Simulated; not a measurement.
The system is TiAs.

```
As Ti
1.0
     3.68019    0.00000    0.00000
    -1.84009    3.18714    0.00000
     0.00000    0.00000    6.02367
As Ti
2 2
Direct
  0.33333 0.66667 0.25000
  0.66667 0.33333 0.75000
  0.00000 0.00000 0.00000
  0.00000 0.00000 0.50000
```

The cell is a database's computed one.

Base run:

| Item | Value |
| --- | --- |
| Program | unnamed code |
| Functional | PBEsol |
| Potentials or basis | built-in PAW |
| Cutoff | 420 eV |
| Density cutoff | 1680 eV |
| k mesh | 8 × 8 × 5 |
| Occupations | fermi-dirac, width 0.05 eV |
| Spin | no spin polarisation |
| Hubbard terms | Ti d U = 8 eV |

Its results: band gap on the k mesh none (metal or under the smearing width); pressure 11.2 GPa.

Q: The run is repeated on the same cell with these changes: functional from PBEsol to r2SCAN; cutoff from 420 eV to 500 eV; density cutoff from 1680 eV to 2000 eV. What comes out?

A: Band gap on the k mesh none (metal or under the smearing width); pressure 15.4 GPa.

Caveats: U without spin polarisation on a metal has little footing; the PAW data sets come from PBE, with cores solved anew for the run's functional, which leaves a small shift of forces and pressure; the U is typed as a test and isn't derived for this compound; the density of states is complete only up to the lowest level of the last band computed (some runs).

Not every run made on this cell is shown here.

Run times: of two timed runs behind this (inputs of 4 atoms), the shorter needed 9.3 s of wall time and the longer 17 s, on 2 threads of Arm Neoverse V1. Among them: PBEsol+U band structure, 9.3 s. Launch command: `dft run input.yaml --threads 2 --pin off --max-ram 5632MiB --backend cpu --events-out ev --progress --plain --runs-dir out`. The hosts were shared, and the program was a development build.
